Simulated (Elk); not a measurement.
**Density of states of LiPb**

```cif
data_structure
_symmetry_space_group_name_H-M 'Pm-3m'
_symmetry_Int_Tables_number 221
_cell_length_a 3.5263
_cell_length_b 3.5263
_cell_length_c 3.5263
_cell_angle_alpha 90.000
_cell_angle_beta 90.000
_cell_angle_gamma 90.000
_cell_volume 43.85
loop_
_atom_site_label
_atom_site_type_symbol
_atom_site_symmetry_multiplicity
_atom_site_Wyckoff_symbol
_atom_site_fract_x
_atom_site_fract_y
_atom_site_fract_z
_atom_site_occupancy
Li1 Li 1 a 0.00000 0.00000 0.00000 1
Pb1 Pb 1 b 0.50000 0.50000 0.50000 1
```

The runs use the primitive cell with vectors (3.526, 0.000, 0.000), (0.000, 3.526, 0.000), (0.000, 0.000, 3.526) Å, to which the k mesh refers.

Structure from Materials Project entry mp-2314 (possibly hypothetical), not relaxed further.

Spin–orbit coupling is left out, though it moves levels of the heavy atoms by tenths of an eV or more.

Level of theory: Elk 11.2.3 with local patches, DFT, PBE, all-electron APW+lo, Dirac cores, scalar-relativistic bands.

The runs use a Γ-centred 9×9×9 k mesh, Fermi–Dirac smearing of 0.0272 eV, R·Kmax = 8 on the mean sphere radius, lmax = 10, no spin polarisation; no run of a second program bears this one out, and levels, gaps and moments can depend on Elk's basis and start.

States per eV and cell, averaged over 0.6 eV, from -9.6 to 5.9 eV, with energies (bin centres) from the Fermi level; empty bins are left out. The partial columns, the largest 4 alone, are parts inside the muffin-tin spheres by angular momentum, or the part between the spheres (interstitial), summed over atoms of an element.

```
E (eV)  total  interstitial  Pb p  Pb s  Li p
  -9.4   0.59          0.19  0.01  0.38  0.00
  -8.8   0.80          0.24  0.01  0.53  0.01
  -8.2   0.69          0.19  0.01  0.47  0.00
  -7.6   0.54          0.13  0.01  0.39  0.00
  -7.1   0.27          0.06  0.01  0.21  0.00
  -6.5   0.12          0.02  0.00  0.10  0.00
  -5.9   0.02          0.00  0.00  0.02  0.00
  -4.2   0.03          0.02  0.01  0.00  0.00
  -3.6   0.35          0.21  0.12  0.00  0.00
  -3.0   0.77          0.46  0.26  0.01  0.02
  -2.4   0.99          0.57  0.34  0.02  0.03
  -1.9   0.94          0.52  0.33  0.03  0.03
  -1.3   0.87          0.47  0.31  0.04  0.02
  -0.7   0.80          0.42  0.28  0.05  0.02
  -0.1   0.69          0.36  0.24  0.05  0.02
   0.5   0.64          0.32  0.23  0.04  0.02
   1.0   0.65          0.33  0.24  0.04  0.02
   1.6   0.69          0.35  0.26  0.03  0.02
   2.2   0.86          0.46  0.28  0.03  0.03
   2.8   1.13          0.66  0.28  0.02  0.06
   3.3   1.04          0.61  0.26  0.01  0.06
   3.9   0.89          0.51  0.23  0.01  0.05
   4.5   0.78          0.46  0.19  0.01  0.04
   5.1   0.87          0.50  0.21  0.01  0.05
   5.7   0.93          0.58  0.14  0.03  0.07
```

Problem. Which of the resolved shells contributes most within 0.3 eV of the Fermi level?

Solution. Pb p, with 35 % of all states there; Pb s follows with 7 %.

Timing: the Elk run behind this (2 atoms in its input) needed 40 s (wall time) on one thread (processor not recorded). Command: `OMP_NUM_THREADS=1 elk`.
